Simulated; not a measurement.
# MgCl2 (P-3m1), clamped-ion strain scan

All numbers below come from DFT PBE+D3(BJ), scalar-relativistic, plane waves, PAW. The runs took a 420 eV cutoff, a Γ-centred 9×9×4 mesh and Gaussian smearing (0.05 eV). No spin polarisation. Energies are free energies at this smearing, counted from the undisturbed cell; pressure is positive in compression.

The undisturbed cell (as given, not relaxed at this level; it stands at -0.2 GPa; this form isn't the usual structure):

```
CELL_PARAMETERS angstrom
3.64100 0.00000 0.00000
-1.82050 3.15320 0.00000
0.00000 0.00000 5.92700
ATOMIC_POSITIONS crystal
Mg 0.00000 0.00000 0.00000
Cl 0.33333 0.66667 0.23000
Cl 0.66667 0.33333 0.77000
```

The cell is strained by ε times the Voigt pattern (1, 0, 0, 0, 0, 0) (xx, yy, zz, yz, xz, xy; engineering shear) with fractional coordinates fixed.

```csv
ε,ΔE (meV/atom)
-0.0400,8.7
-0.0300,4.5
-0.0200,1.6
-0.0100,0.2
0.0000,0.0
0.0100,1.0
0.0200,3.0
0.0300,6.1
0.0350,8.0
0.0400,10.1
```

(1) Predict the gap on the mesh (eV) at each point.

## Answers

(1)
| ε | gap on the mesh (eV) |
| --- | --- |
| -0.0400 | 5.85 |
| -0.0300 | 5.78 |
| -0.0200 | 5.70 |
| -0.0100 | 5.62 |
| 0.0000 | 5.54 |
| 0.0100 | 5.46 |
| 0.0200 | 5.38 |
| 0.0300 | 5.30 |
| 0.0350 | 5.26 |
| 0.0400 | 5.22 |

Timing: 10 of the runs behind this (PBE+D3(BJ) single point; inputs of 3 atoms) took 1.9 to 4.8 s of wall time each (median 4 s), on one thread (processor not recorded). The program was a development build.
